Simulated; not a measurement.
Crystal: ZrO2.

```
Zr O
1.0
     5.14870    0.00000    0.00000
     0.00000    5.20230    0.00000
    -0.84776    0.00000    5.25516
Zr O
4 8
Cartesian
  0.8210 2.3946 3.7259
  3.0560 4.9958 4.1568
  3.4799 2.8077 1.5293
  1.2449 0.2065 1.0983
  -0.3601 0.8766 4.4474
  4.2372 3.4777 3.4353
  4.6611 4.3257 0.8077
  0.0637 1.7246 1.8199
  1.4816 3.8710 5.1459
  2.3954 1.2699 2.7369
  2.8193 1.3313 0.1093
  1.9055 3.9324 2.5183
```

```yaml
Program: an electronic-structure code
Task: relaxation of cell and atoms
Functional: RPBE
Dispersion: D3(BJ)
Potentials_or_basis: built-in PAW
Cutoff: "420 eV (not typed: the program's choice for these potentials)"
k_mesh: 5 × 5 × 5
Occupations: fermi-dirac, width 0.05 eV
Spin: no spin polarisation
```

At the start: volume 11.73 Å³/atom.

Task: Where does the relaxation end?

Result: It ends after 24 steps and the volume is 10.13 Å³/atom (-13.6 %); space group P2_1/c (No. 14, to 0.05 Å).

Step by step:
| step | energy change (eV) | largest force (eV/Å) | volume (Å³) |
| --- | --- | --- | --- |
| 1 | 0.0000 | 0.3620 | 140.76 |
| 2 | -0.3292 | 0.3941 | 131.37 |
| 3 | -0.3847 | 0.2019 | 132.73 |
| 4 | -0.5355 | 0.3591 | 133.02 |
| 5 | -0.6824 | 0.4370 | 129.69 |
| 6 | -0.7464 | 0.4398 | 122.39 |
| 7 | -0.8460 | 0.2298 | 124.12 |
| 8 | -0.8635 | 0.0985 | 123.33 |
| 9 | -0.8650 | 0.0072 | 123.15 |
| 10 | -0.8656 | 0.0016 | 123.03 |
| 11 | -0.8407 | 0.0026 | 123.03 |
| 12 | -0.8467 | 0.0033 | 122.21 |
| 13 | -0.8478 | 0.0112 | 121.97 |
| 14 | -0.8482 | 0.0123 | 121.88 |
| 15 | -0.8480 | 0.0019 | 121.94 |
| 16 | -0.8453 | 0.0023 | 121.94 |
| 17 | -0.8468 | 0.0038 | 121.73 |
| 18 | -0.8473 | 0.0117 | 121.60 |
| 19 | -0.8472 | 0.0104 | 121.64 |
| 20 | -0.8464 | 0.0103 | 121.64 |
| 21 | -0.8467 | 0.0011 | 121.58 |
| 22 | -0.8468 | 0.0137 | 121.58 |
| 23 | -0.8469 | 0.0003 | 121.56 |
| 24 | -0.8464 | 0.0002 | 121.56 |

Final structure:
```
CELL_PARAMETERS angstrom
4.93628 0.00000 0.39288
0.00000 5.19967 0.00000
-0.41178 0.00000 4.70330
ATOMIC_POSITIONS crystal
Zr 0.26795 0.46892 0.74741
Zr 0.73205 0.96892 0.75259
Zr 0.73205 0.53108 0.25259
Zr 0.26795 0.03108 0.24741
O 0.11508 0.09368 0.75284
O 0.88492 0.59368 0.74716
O 0.88492 0.90632 0.24716
O 0.11508 0.40632 0.25284
O 0.44862 0.74893 0.99958
O 0.55138 0.24893 0.50042
O 0.55138 0.25107 0.00042
O 0.44862 0.75107 0.49958
```

Caveat: the plane-wave basis is chosen anew once the cell has moved, so the energies of steps on either side of that aren't comparable; the pressure holds a Pulay correction of +0.7 GPa for the finite cutoff; the volume moved by -14 % from the deposited cell, more than functionals usually miss; the PAW data sets come from PBE, with cores solved anew for the run's functional, which leaves a small shift of forces and pressure.

The RPBE+D3(BJ) cell relaxation behind this (12 atoms in its input) took 3.2 min of wall time on 2 threads of Arm Neoverse V2, with a peak memory of 0.57 GiB. Launch command: `dft run input.yaml --threads 2 --pin off --max-ram 5120MiB --backend cpu --events-out ev --progress --plain --runs-dir out`. The host was shared with other jobs. The program was a development build.
